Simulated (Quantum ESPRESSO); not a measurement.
# RbCl (Fm-3m) in Quantum ESPRESSO: reference runs

How does RbCl come out in PBE? The cell is run as given and disturbed, and energy against volume gives the equilibrium volume and stiffness.

Program: Quantum ESPRESSO 7.5. These are calculated values, not measurements. Logs are shortened: lines on timing, memory, paths and dates and some standing lists are left out, and cuts for length are marked.

## Step 1: Starting point

The structure is cubic, space group Fm-3m (No. 225). Conventional cell: a = 6.548 Å, b = 6.548 Å, c = 6.548 Å, α = 90.00°, β = 90.00°, γ = 90.00°. Around Rb (site symmetry m-3m) lie 6 Cl at 3.27 Å. Around Cl (site symmetry m-3m) lie 6 Rb at 3.27 Å.

## Step 2: Single point, PBE

Input file pw.in:

```
&CONTROL
  calculation = 'scf'
  prefix = 'pwscf'
  outdir = './tmp'
  pseudo_dir = './pseudo'
  tprnfor = .true.
  tstress = .true.
  disk_io = 'nowf'
/
&SYSTEM
  ibrav = 0
  nat = 2
  ntyp = 2
  ecutwfc = 60
  ecutrho = 440
  nbnd = 14
  occupations = 'smearing'
  smearing = 'fd'
  degauss = 0.00367493
/
&ELECTRONS
  conv_thr = 4d-10
  electron_maxstep = 120
  mixing_beta = 0.5
/
ATOMIC_SPECIES
Rb    85.4678 Rb_ONCV_PBE-1.0.oncvpsp.upf
Cl    35.4500 cl_pbe_v1.4.uspp.F.UPF
CELL_PARAMETERS angstrom
   0.0000000000    3.2740000000    3.2740000000
   3.2740000000    0.0000000000    3.2740000000
   3.2740000000    3.2740000000    0.0000000000
ATOMIC_POSITIONS crystal
Rb     0.0000000000    0.0000000000    0.0000000000
Cl     0.5000000000    0.5000000000    0.5000000000
K_POINTS automatic
7 7 7 0 0 0
```

Potentials or basis: SSSP 1.3 efficiency PBE.

Launch:

```bash
$ OMP_NUM_THREADS=1 pw.x -in pw.in > pw.out
```

pw.out:

```text
This program is part of the open-source Quantum ESPRESSO suite
     for quantum simulation of materials; please cite
[... 6 lines left out ...]
     using ibrav=0 with symmetry is DISCOURAGED, use correct ibrav instead

     Subspace diagonalization in iterative solution of the eigenvalue problem:
     a serial algorithm will be used

     G-vector sticks info
     --------------------
     sticks:   dense  smooth     PW     G-vecs:    dense   smooth      PW
     Sum        2335    1261    367                73889    29627    4645

     Using Slab Decomposition

     bravais-lattice index     =            0
     lattice parameter (alat)  =       8.7497  a.u.
     unit-cell volume          =     473.6555 (a.u.)^3
     number of atoms/cell      =            2
     number of atomic types    =            2
     number of electrons       =        16.00
     number of Kohn-Sham states=           14
     kinetic-energy cutoff     =      60.0000  Ry
     charge density cutoff     =     440.0000  Ry
     scf convergence threshold =      4.0E-10
     mixing beta               =       0.5000
     number of iterations used =            8  plain     mixing
     Exchange-correlation=  SLA  PW   PBX  PBC
                           (   1   4   3   4   0   0   0)

     celldm(1)=   8.749687  celldm(2)=   0.000000  celldm(3)=   0.000000
     celldm(4)=   0.000000  celldm(5)=   0.000000  celldm(6)=   0.000000

     crystal axes: (cart. coord. in units of alat)
               a(1) = (   0.000000   0.707107   0.707107 )
               a(2) = (   0.707107   0.000000   0.707107 )
               a(3) = (   0.707107   0.707107   0.000000 )

     reciprocal axes: (cart. coord. in units 2 pi/alat)
               b(1) = ( -0.707107  0.707107  0.707107 )
               b(2) = (  0.707107 -0.707107  0.707107 )
               b(3) = (  0.707107  0.707107 -0.707107 )

     PseudoPot. # 1 for Rb read from file:
     Rb_ONCV_PBE-1.0.oncvpsp.upf
     Pseudo is Norm-conserving, Zval =  9.0
     Generated using ONCVPSP code by D. R. Hamann
     Using radial grid of 2308 points,  6 beta functions with:
                l(1) =   0
                l(2) =   0
                l(3) =   1
                l(4) =   1
                l(5) =   2
                l(6) =   2

     PseudoPot. # 2 for Cl read from file:
     cl_pbe_v1.4.uspp.F.UPF
     Pseudo is Ultrasoft + core correction, Zval =  7.0
     Generated by new atomic code, or converted to UPF format
     Using radial grid of  909 points,  6 beta functions with:
                l(1) =   0
                l(2) =   0
                l(3) =   1
                l(4) =   1
                l(5) =   2
                l(6) =   2
     Q(r) pseudized with  8 coefficients,  rinner =    1.300   1.300   1.300
                                                       1.300   1.300

     atomic species   valence    mass     pseudopotential
     Rb                9.00    85.46780     Rb( 1.00)
     Cl                7.00    35.45000     Cl( 1.00)

     48 Sym. Ops., with inversion, found

   Cartesian axes

     site n.     atom                  positions (alat units)
         1        Rb     tau(   1) = (   0.0000000   0.0000000   0.0000000  )
         2        Cl     tau(   2) = (   0.7071068   0.7071068   0.7071068  )

     number of k points=    20  Fermi-Dirac smearing, width (Ry)=  0.0037
                       cart. coord. in units 2pi/alat
        k(    1) = (   0.0000000   0.0000000   0.0000000), wk =   0.0058309
        k(    2) = (   0.1010153   0.1010153  -0.1010153), wk =   0.0466472
        k(    3) = (   0.2020305   0.2020305  -0.2020305), wk =   0.0466472
        k(    4) = (   0.3030458   0.3030458  -0.3030458), wk =   0.0466472
        k(    5) = (   0.2020305   0.0000000   0.0000000), wk =   0.0349854
        k(    6) = (   0.3030458   0.1010153  -0.1010153), wk =   0.1399417
        k(    7) = (   0.4040610   0.2020305  -0.2020305), wk =   0.1399417
        k(    8) = (  -0.2020305  -0.4040610   0.4040610), wk =   0.1399417
        k(    9) = (  -0.1010153  -0.3030458   0.3030458), wk =   0.1399417
        k(   10) = (  -0.0000000  -0.2020305   0.2020305), wk =   0.0699708
        k(   11) = (   0.4040610   0.0000000   0.0000000), wk =   0.0349854
        k(   12) = (   0.5050763   0.1010153  -0.1010153), wk =   0.1399417
        k(   13) = (  -0.1010153  -0.5050763   0.5050763), wk =   0.1399417
        k(   14) = (   0.0000000  -0.4040610   0.4040610), wk =   0.0699708
        k(   15) = (   0.6060915   0.0000000   0.0000000), wk =   0.0349854
        k(   16) = (   0.0000000  -0.6060915   0.6060915), wk =   0.0699708
        k(   17) = (   0.4040610   0.2020305   0.0000000), wk =   0.1399417
        k(   18) = (  -0.2020305  -0.4040610   0.6060915), wk =   0.2798834
        k(   19) = (  -0.1010153  -0.5050763   0.7071068), wk =   0.1399417
        k(   20) = (   0.0000000  -0.4040610   0.6060915), wk =   0.1399417

     Dense  grid:    73889 G-vectors     FFT dimensions: (  60,  60,  60)

     Smooth grid:    29627 G-vectors     FFT dimensions: (  45,  45,  45)

     Initial potential from superposition of free atoms

     starting charge      15.9752, renormalised to      16.0000

     negative rho (up, down):  1.473E-02 0.000E+00
     Starting wfcs are    9 randomized atomic wfcs +    5 random wfcs

     Self-consistent Calculation

     iteration #  1     ecut=    60.00 Ry     beta= 0.50
     Davidson diagonalization with overlap
     ethr =  1.00E-02,  avg # of iterations =  6.7

     Threshold (ethr) on eigenvalues was too large:
     Diagonalizing with lowered threshold

     Davidson diagonalization with overlap
     ethr =  5.27E-04,  avg # of iterations =  1.8

     negative rho (up, down):  1.504E-02 0.000E+00

     total energy              =     -82.48251995 Ry
     estimated scf accuracy    <       0.08306932 Ry

     iteration #  2     ecut=    60.00 Ry     beta= 0.50
     Davidson diagonalization with overlap
     ethr =  5.19E-04,  avg # of iterations =  2.2

     negative rho (up, down):  1.460E-02 0.000E+00

     total energy              =     -82.50166682 Ry
     estimated scf accuracy    <       0.00460751 Ry

     iteration #  3     ecut=    60.00 Ry     beta= 0.50
     Davidson diagonalization with overlap
     ethr =  2.88E-05,  avg # of iterations =  4.8

     negative rho (up, down):  1.417E-02 0.000E+00

     total energy              =     -82.50244000 Ry
     estimated scf accuracy    <       0.00104000 Ry

     iteration #  4     ecut=    60.00 Ry     beta= 0.50
     Davidson diagonalization with overlap
     ethr =  6.50E-06,  avg # of iterations =  3.8

     negative rho (up, down):  1.427E-02 0.000E+00

     total energy              =     -82.50252660 Ry
     estimated scf accuracy    <       0.00002370 Ry

     iteration #  5     ecut=    60.00 Ry     beta= 0.50
     Davidson diagonalization with overlap
     ethr =  1.48E-07,  avg # of iterations =  3.1

     negative rho (up, down):  1.424E-02 0.000E+00

     total energy              =     -82.50253345 Ry
     estimated scf accuracy    <       0.00001713 Ry

     iteration #  6     ecut=    60.00 Ry     beta= 0.50
     Davidson diagonalization with overlap
     ethr =  1.07E-07,  avg # of iterations =  2.0

     negative rho (up, down):  1.424E-02 0.000E+00

     total energy              =     -82.50253739 Ry
     estimated scf accuracy    <       0.00000006 Ry

     iteration #  7     ecut=    60.00 Ry     beta= 0.50
     Davidson diagonalization with overlap
     ethr =  3.45E-10,  avg # of iterations =  4.4

     negative rho (up, down):  1.424E-02 0.000E+00

     total energy              =     -82.50253754 Ry
     estimated scf accuracy    <          7.8E-10 Ry

     iteration #  8     ecut=    60.00 Ry     beta= 0.50
     Davidson diagonalization with overlap
     ethr =  4.86E-12,  avg # of iterations =  3.1

     negative rho (up, down):  1.424E-02 0.000E+00

     total energy              =     -82.50253754 Ry
     estimated scf accuracy    <          1.3E-09 Ry

     iteration #  9     ecut=    60.00 Ry     beta= 0.50
     Davidson diagonalization with overlap
     ethr =  4.86E-12,  avg # of iterations =  2.0

     negative rho (up, down):  1.424E-02 0.000E+00

     End of self-consistent calculation

          k = 0.0000 0.0000 0.0000 (  3719 PWs)   bands (ev):

   -22.8083 -10.9255  -6.8529  -6.8529  -6.8529   1.0869   1.0869   1.0869
     6.1345   9.0827   9.0827   9.0827  10.0636  10.0636

          k = 0.1010 0.1010-0.1010 (  3731 PWs)   bands (ev):

   -22.8051 -10.9384  -6.8553  -6.8553  -6.8470   0.8856   1.0166   1.0166
     6.6079   8.9444   9.3404   9.3404  10.3719  10.3719

          k = 0.2020 0.2020-0.2020 (  3714 PWs)   bands (ev):

   -22.7978 -10.9671  -6.8605  -6.8605  -6.8342   0.5021   0.8662   0.8662
     7.7162   8.8812  10.0736  10.0736  11.1930  11.1930

          k = 0.3030 0.3030-0.3030 (  3729 PWs)   bands (ev):

   -22.7919 -10.9899  -6.8647  -6.8647  -6.8242   0.2398   0.7521   0.7521
     8.7248   9.0660  11.0572  11.0572  12.1820  12.1820

          k = 0.2020 0.0000 0.0000 (  3719 PWs)   bands (ev):

   -22.8040 -10.9378  -6.8728  -6.8728  -6.8290   0.7698   1.0561   1.0561
     6.7011   8.5700   9.6141   9.6141  10.2322  10.6796

          k = 0.3030 0.1010-0.1010 (  3719 PWs)   bands (ev):

   -22.7982 -10.9504  -6.8876  -6.8844  -6.8402   0.5481   0.9356   0.9733
     7.5038   8.3717  10.2066  10.3450  10.6813  11.3568

          k = 0.4041 0.2020-0.2020 (  3730 PWs)   bands (ev):

   -22.7919 -10.9665  -6.8943  -6.8887  -6.8603   0.3825   0.7796   0.8376
     8.5047   8.7046  10.8616  11.2616  11.6535  11.7812

          k =-0.2020-0.4041 0.4041 (  3703 PWs)   bands (ev):

   -22.7899 -10.9739  -6.9226  -6.8752  -6.8452   0.3106   0.7508   0.7749
     8.8436   9.0986  11.0393  11.2363  11.7343  12.8510

          k =-0.1010-0.3030 0.3030 (  3722 PWs)   bands (ev):

   -22.7938 -10.9674  -6.9253  -6.8572  -6.8290   0.3940   0.7719   0.9008
     8.2445   8.8139  10.2849  10.8663  11.2474  12.0659

          k =-0.0000-0.2020 0.2020 (  3697 PWs)   bands (ev):

   -22.8005 -10.9516  -6.8949  -6.8483  -6.8303   0.6349   0.8877   1.0186
     7.2318   8.7314   9.5740  10.0882  10.6032  11.0573

          k = 0.4041 0.0000 0.0000 (  3699 PWs)   bands (ev):

   -22.7946 -10.9300  -6.9178  -6.9178  -6.9034   0.5361   1.0082   1.0082
     7.7950   7.7993  10.6653  11.0433  11.0433  11.6182

          k = 0.5051 0.1010-0.1010 (  3715 PWs)   bands (ev):

   -22.7899 -10.9206  -6.9897  -6.9285  -6.9228   0.5861   0.8974   0.9436
     7.7695   8.6381  11.1532  11.2408  11.8094  11.9593

          k =-0.1010-0.5051 0.5051 (  3717 PWs)   bands (ev):

   -22.7874 -10.9296  -7.0342  -6.9120  -6.8955   0.5703   0.7989   0.8330
     8.2763   9.4484  10.7274  10.9566  11.7598  12.2567

          k = 0.0000-0.4041 0.4041 (  3723 PWs)   bands (ev):

   -22.7892 -10.9506  -7.0052  -6.8803  -6.8539   0.4199   0.7584   0.8746
     8.7051   9.0720  10.4937  10.9553  11.4707  12.8639

          k = 0.6061 0.0000 0.0000 (  3704 PWs)   bands (ev):

   -22.7874 -10.8861  -7.0887  -6.9541  -6.9541   0.7165   0.9884   0.9884
     7.3415   8.9429  11.0923  11.1364  11.7909  12.6489

          k = 0.0000-0.6061 0.6061 (  3726 PWs)   bands (ev):

   -22.7863 -10.8900  -7.1085  -6.9469  -6.9422   0.7805   0.8658   0.9382
     7.5502   9.5703  10.4197  11.2963  11.4332  12.5861

          k = 0.4041 0.2020 0.0000 (  3715 PWs)   bands (ev):

   -22.7929 -10.9473  -6.9447  -6.8961  -6.8593   0.4759   0.8268   0.9579
     8.2381   8.2562  10.8301  10.8816  11.3110  11.8321

          k =-0.2020-0.4041 0.6061 (  3708 PWs)   bands (ev):

   -22.7886 -10.9443  -6.9754  -6.9510  -6.8448   0.4718   0.7726   0.8543
     8.6261   8.9533  10.6533  11.2504  11.7883  12.4398

          k =-0.1010-0.5051 0.7071 (  3730 PWs)   bands (ev):

   -22.7870 -10.9068  -7.0604  -6.9848  -6.8831   0.6890   0.8144   0.9295
     7.8656   9.3240  10.4033  11.3341  11.7082  12.5736

          k = 0.0000-0.4041 0.6061 (  3727 PWs)   bands (ev):

   -22.7865 -10.9173  -7.0537  -6.9964  -6.8477   0.6112   0.8318   0.8428
     8.4850   9.1763  10.4918  10.6462  12.4035  12.5181

     the Fermi energy is     4.1958 ev

!    total energy              =     -82.50253754 Ry
     estimated scf accuracy    <          2.0E-12 Ry
     smearing contrib. (-TS)   =       0.00000000 Ry
     internal energy E=F+TS    =     -82.50253754 Ry

     The total energy is F=E-TS. E is the sum of the following terms:
     one-electron contribution =     -22.43134532 Ry
     hartree contribution      =      16.21857736 Ry
     xc contribution           =     -17.02495954 Ry
     ewald contribution        =     -59.26481003 Ry

     convergence has been achieved in   9 iterations

     negative rho (up, down):  1.424E-02 0.000E+00

     Forces acting on atoms (cartesian axes, Ry/au):

     atom    1 type  1   force =     0.00000000    0.00000000    0.00000000
     atom    2 type  2   force =    -0.00000000   -0.00000000    0.00000000

     Total force =     0.000000     Total SCF correction =     0.000000

     Computing stress (Cartesian axis) and pressure

     negative rho (up, down):  1.424E-02 0.000E+00
          total   stress  (Ry/bohr**3)                   (kbar)     P=       11.55
   0.00007848   0.00000000   0.00000000           11.55        0.00        0.00
   0.00000000   0.00007848   0.00000000            0.00       11.55        0.00
   0.00000000   0.00000000   0.00007848            0.00        0.00       11.55

=------------------------------------------------------------------------------=
   JOB DONE.
=------------------------------------------------------------------------------=
```

Run time: 20 s. Hardware: 1 thread of Intel Xeon 6975P-C (Granite Rapids), shared host; peak memory 0.32 GiB.

Results:

* Free energy: -1122.5042 eV
* Pressure: 1.2 GPa
* Band gap on the k mesh: 5.05 eV, direct

Caveat: an odd mesh through Γ misses points on the zone boundary, where band edges often lie.

[end of part 1 of 3]
